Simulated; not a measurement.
Input file:

```yaml
crystal:
  lattice:
    - [4.4142395237, 0.0, 0.0]
    - [0.0, 2.7532717916, 0.0]
    - [0.0, 0.0, 4.7059121131]
  atoms:
    - { symbol: Nb, position: [0.25, 0.0, 0.182] }
    - { symbol: Nb, position: [0.75, 0.0, 0.818] }
    - { symbol: Ir, position: [0.25, 0.5, 0.672] }
    - { symbol: Ir, position: [0.75, 0.5, 0.328] }
basis:
  ecutwfc: 420
kpoints:
  mp_grid: { grid: [10, 16, 10] }
hamiltonian:
  xc: pbesol
scf:
  occupations: { method: gaussian, width: 0.1 }
output:
  forces: true
  stress: true
  eigenvalues: true
```

It can be run as
```bash
dft run input.yaml --threads 1 --pin off --backend cpu --events-out ev --progress --plain --runs-dir out  # memory cap (--max-ram) not shown
```

Theory: DFT PBEsol, scalar-relativistic, plane waves, PAW.

Part of what the program printed, abridged (iterations and final results):

```
SCF iter   1: F=—  HF=-32590.473468 eV  |F-HF|=—  |Δ(HF+E_count)|=         —  Δρ=7.97e-3  dr2=2.22e-2  ethr=1.77e-3  ⟨swp⟩=5.1  Hψ=39615  notcnv=0
SCF iter   2: F=—  HF=-32590.472173 eV  |F-HF|=—  |Δ(HF+E_count)|=   1.29e-3  Δρ=4.31e-3  dr2=5.95e-3  ethr=3.71e-5  ⟨swp⟩=1.8  Hψ=15606  notcnv=0
SCF iter   3: F=—  HF=-32590.471534 eV  |F-HF|=—  |Δ(HF+E_count)|=   6.39e-4  Δρ=5.83e-4  dr2=1.33e-4  ethr=9.91e-6  ⟨swp⟩=2.5  Hψ=17926  notcnv=0
SCF iter   4: F=—  HF=-32590.471512 eV  |F-HF|=—  |Δ(HF+E_count)|=   2.21e-5  Δρ=8.02e-5  dr2=3.95e-6  ethr=2.21e-7  ⟨swp⟩=2.4  Hψ=15729  notcnv=0
SCF iter   5: F=—  HF=-32590.471533 eV  |F-HF|=—  |Δ(HF+E_count)|=   2.05e-5  Δρ=1.82e-5  dr2=1.17e-7  ethr=6.58e-9  ⟨swp⟩=2.1  Hψ=15150  notcnv=0
SCF iter   6: F=-32590.471533 eV  HF=-32590.471533 eV  |F-HF|=7.89e-10  |Δ(HF+E_count)|=   5.16e-9  Δρ=3.15e-6  dr2=3.87e-9  ethr=1.67e-10  ⟨swp⟩=6.2  Hψ=40148  notcnv=0
SCF 1 converged in 6 iterations: F = -32590.471533 eV  dr2 = 3.87e-9
SCF converged after 6 iterations
Free energy (F): -32590.471533 eV
Harris-Foulkes:  -32590.471533 eV  (|F-HF|=7.89e-10)
Internal energy: -32590.451283 eV  (E = F + TS)
E sigma→0 (E₀):  -32590.461408 eV
Entropy (-TS):   -0.020249 eV (-5.062 meV/atom)
Fermi energy:    24.145445 eV
--- Per-component energies (eV) ---
  E_band       = -188.600753
  E_kinetic    = 2056.374352
  E_local      = -3422.557074  (includes V_loc(G=0)·N_el)
  E_nonlocal   = 395.681376
  E_hartree    = 1253.114562
  E_xc         = -890.141790
  E_vxc        = -1035.224948  (∫ρ·V_xc dr)
  E_paw        = -24214.459855  (= ΣΔE_a)
  E_vpaw       = -689.103587  (= ΣTr[D̂ρ^β])
  E_aug_tail   = 0.000124  (compensation charges beyond the density's cutoff)
  E_ewald      = -7769.370965
  E_core_change = 0.907987  (= ΣΔE_core)
  E_smearing   = -0.020249  (= −TS)
--- Forces (eV/Å), atoms counted from 1 ---
  atom   1  Nb     0.00000000     0.00000000    -0.07724708
  atom   2  Nb     0.00000000     0.00000000     0.07724708
  atom   3  Ir     0.00000000     0.00000000     1.00960829
  atom   4  Ir     0.00000000     0.00000000    -1.00960829
--- Stress (GPa, compression-positive) ---
       30.508507       0.000000       0.000000
        0.000000      24.944129       0.000000
        0.000000       0.000000      33.522582
  P = ⅓ Tr σ = 29.6584 GPa (296.584 kbar)
--- Band table (eV; the first three rows and the last of 324) ---
  k-point 0: bands = ["-67.9776", "-67.9571", "-30.3728", "-30.2258", "-25.0085", "-24.9415", "-24.8184", "-24.7557", "-24.7227", "-24.6858", "-6.8631", "-6.7322", "-6.3324", "-6.1666", "-5.8130", "-5.7072", "15.1330", "17.2420", "17.7665", "18.1958", "18.5518", "21.2869", "21.4885", "21.5799", "22.1825", "22.4860", "22.5700", "23.0159", "23.5151", "23.8142", "24.1087", "24.6643", "25.4561", "27.6093", "28.2325", "28.5964"]
  k-point 1: bands = ["-67.9775", "-67.9571", "-30.3737", "-30.2263", "-25.0081", "-24.9399", "-24.8166", "-24.7560", "-24.7225", "-24.6858", "-6.8624", "-6.7337", "-6.3425", "-6.1678", "-5.8138", "-5.7073", "15.2358", "17.3091", "17.8139", "18.2710", "18.5781", "21.3129", "21.4005", "21.6537", "22.1796", "22.5232", "22.5471", "22.9754", "23.4334", "23.6561", "24.0725", "24.5796", "25.0949", "28.1355", "28.2248", "28.4016"]
  k-point 2: bands = ["-67.9775", "-67.9571", "-30.3762", "-30.2276", "-25.0071", "-24.9357", "-24.8118", "-24.7570", "-24.7222", "-24.6860", "-6.8605", "-6.7371", "-6.3693", "-6.1710", "-5.8160", "-5.7076", "15.5295", "17.4765", "17.9526", "18.4903", "18.6534", "21.1341", "21.3872", "21.8644", "22.1938", "22.3299", "22.7167", "22.8639", "23.1091", "23.4163", "23.9162", "24.2381", "24.6948", "27.8817", "28.0925", "28.2069"]
  k-point 323: bands = ["-67.9487", "-67.9487", "-30.1327", "-30.1327", "-25.0802", "-25.0802", "-24.9495", "-24.9495", "-24.7325", "-24.7325", "-7.0411", "-7.0411", "-6.6861", "-6.6861", "-6.0613", "-6.0613", "17.5086", "17.5086", "17.8866", "17.8866", "19.5727", "19.5727", "19.5749", "19.5749", "23.2343", "23.2343", "25.1403", "25.1403", "25.2228", "25.2228", "26.0429", "26.0429", "26.5965", "26.5965", "28.9304", "28.9304"]
```

Self-consistency was reached.

Spin–orbit coupling is left out, which can shift energies with elements as heavy as these.

Run time: the PBEsol single point behind this (4 atoms in its input) took 43 s on one thread (processor not recorded). The program was a development build.
